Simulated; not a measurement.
Input of a run:

input.yaml

```yaml
crystal:
  lattice:
    - [1.4958539147, 0.8636316603, 4.9211385085]
    - [-1.4958539147, 0.8636316603, 4.9211385085]
    - [0.0, -1.7272633207, 4.9211385085]
  atoms:
    - { symbol: Fe, position: [0.5, 0.5, 0.5], spin: 2.2 }
    - { symbol: O, position: [0.232084, 0.232084, 0.232084] }
    - { symbol: O, position: [0.767916, 0.767916, 0.767916] }
hamiltonian:
  xc: pbesol
  pseudopotentials: { kind: paw }
magnetization:
  spin_polarized: true
  initial_magnetization: 2.2
  spin_locking: { lock_magnetization: hard }
kpoints:
  mp_grid: { grid: [9, 9, 9] }
scf:
  occupations: { method: fermi_dirac, width: 0.05 }
  lower_state_search: "off"
output:
  forces: true
  stress: true
  eigenvalues: true
  write_density: true
  write_potential: true
  elf: true
  volumetric_format: npy
```

Potentials or basis: built-in PAW.

Command:

```sh
$ dft run input.yaml --threads 2 --pin off --max-ram 5632MiB --backend cpu --events-out ev --progress --plain --runs-dir out
```

**Question.** What does it give for the pressure?

**Answer.** -23.3 GPa.

**Question.** Estimate the largest force.

**Answer.** 1.540 eV/Å.

Stress tensor (GPa, compression positive):
```
-28.45   0.00   0.00
  0.00 -28.45   0.00
  0.00   0.00 -12.88
```

Caveat: the pressure holds a Pulay correction of +0.7 GPa for the finite cutoff; the total moment is fixed, so each spin has its own Fermi level; a cell with one magnetic atom can't hold antiferromagnetic order, which such compounds often take; the PAW data sets come from PBE, with cores solved anew for the run's functional, which leaves a small shift of forces and pressure; forces of over 1 eV/Å show positions far from the minimum, so gaps and moduli don't describe the material at rest; the thresholds are loose for stress.

Cost: the PBEsol single point behind this (3 atoms in its input) took 15 s of wall time on 2 threads of Intel Xeon at 2.5 GHz (Skylake/Cascade Lake), with a peak memory of 0.41 GiB. The host was shared, and the program was a development build.
